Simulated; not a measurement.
A generator proposed this cell of InGaAs₂.

```xyz
4
Lattice="3.5120 0.0000 0.0000 -1.7560 3.0414 0.0000 0.0000 0.0000 8.7734" Properties=species:S:1:pos:R:3 pbc="T T T"
In    0.0000    0.0000    0.7189
Ga    1.7560    1.0138    8.0557
As    0.0000    0.0000    6.8293
As    0.0000    0.0000    4.3786
```

Computed with an electronic-structure code, DFT PBE, scalar-relativistic, plane waves, PAW. Plane waves to 420 eV, a k mesh through Γ of 6×6×2 on the computed 4-atom cell and Gaussian smearing (0.10 eV); no spin polarisation.

Energies over the elements count from the elements' standard structures at the same level, with no fitted energy shifts.

Q: What does a single point on this coarse mesh give?

A: The pressure is 15.5 GPa (the mean over three directions, positive in compression), the largest force is 5.17 eV/Å, and the energy is +0.73 eV/atom against the elements. The shortest distance is 2.37 Å.

Q: How much does it gain on relaxing, and where does it end?

A: Relaxing gains about 0.48 eV/atom (the start's value is from the coarse mesh, so the gain is rough) in 17 ionic steps and ends at +0.26 eV/atom on the finer mesh. The symmetry stays P3m1 (No. 156). The volume per atom grows by 13.8 %, from 23.4 to 26.7 Å³. The shortest distance goes from 2.37 Å (Ga–As) to 2.40 Å (As–As). Conventional cell: a = 3.769 Å, c = 8.668 Å. In is surrounded by 1 As at 2.91 Å, 3 Ga at 3.08 Å, 1 As at 3.35 Å and 6 In at 3.77 Å; Ga is surrounded by 3 As at 2.47 Å and 3 In at 3.08 Å; As on its first site is surrounded by 1 As at 2.40 Å, 3 Ga at 2.47 Å and 1 In at 3.35 Å; 1 more site not described.

The last run used a 12×12×6 mesh (in the run's order of axes) for its 4-atom cell and Gaussian smearing of 0.10 eV. The reference form of As is held partly by dispersion forces, which this level lacks. The relaxation can't lower the symmetry of the start. Symmetry constrained the relaxation, so the result can be a saddle point. Another cell of InGaAs2 relaxed alike, in P-4m2 (a Materials Project cell), lies 0.53 eV/atom lower, so this cell isn't the stable form at this level.

Wall-clock times with 4 atoms in the input, where recorded: PBE single point, 5.1 s; PBE cell relaxation (3 runs), 85 s to 4.8 min each. They ran on one thread of Intel Xeon Platinum 8259CL (Skylake/Cascade Lake). Launch command: `dft run input.yaml --threads 1 --pin off --max-ram 2560MiB --backend cpu --events-out ev --progress --plain --runs-dir out`. Each time covers all that its run computed. The hosts were shared, so the times are rough. The program was a development build.
